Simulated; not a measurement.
A plane-wave DFT run (scalar-relativistic PAW potentials unless the input names others): input and command.

```yaml
crystal:
  lattice:
    - [3.2977811448, 0.0, 0.0]
    - [-1.6488905724, 2.8559622475, 0.0]
    - [0.0, 0.0, 4.9012310743]
  atoms:
    - { symbol: Zn, position: [0.6666666665, 0.3333333335, 0.4882880285] }
    - { symbol: Zn, position: [0.3333333335, 0.6666666665, -0.0117119715] }
    - { symbol: O, position: [0.6666666667, 0.3333333333, 0.8920219715] }
    - { symbol: O, position: [0.3333333333, 0.6666666667, 0.3920219715] }
basis:
  ecutwfc: 420
kpoints:
  mp_grid: { grid: [12, 12, 6] }
hamiltonian:
  xc: pbesol
scf:
  occupations: { method: gaussian, width: 0.02 }
  max_iter: many
output:
  forces: true
  eigenvalues: true
  stress: true
```

```bash
dft run input.yaml --threads 1 --pin off --max-ram 2560MiB --backend cpu --events-out ev --progress --plain --runs-dir out
```

Question: Will this input run?

Answer: The program refuses it, because of a value of the wrong type (scf.max_iter: not typed → "many"). Without that key it is accepted.

Abridged log:
```
Error: YAML parse error: error: line 19 column 13: invalid u64
  --> <input>:19:13
   |
17 | scf:
18 |   occupations: { method: gaussian, width: 0.02 }
19 |   max_iter: many
   |             ^ invalid u64
20 | output:
21 |   forces: true
   |
```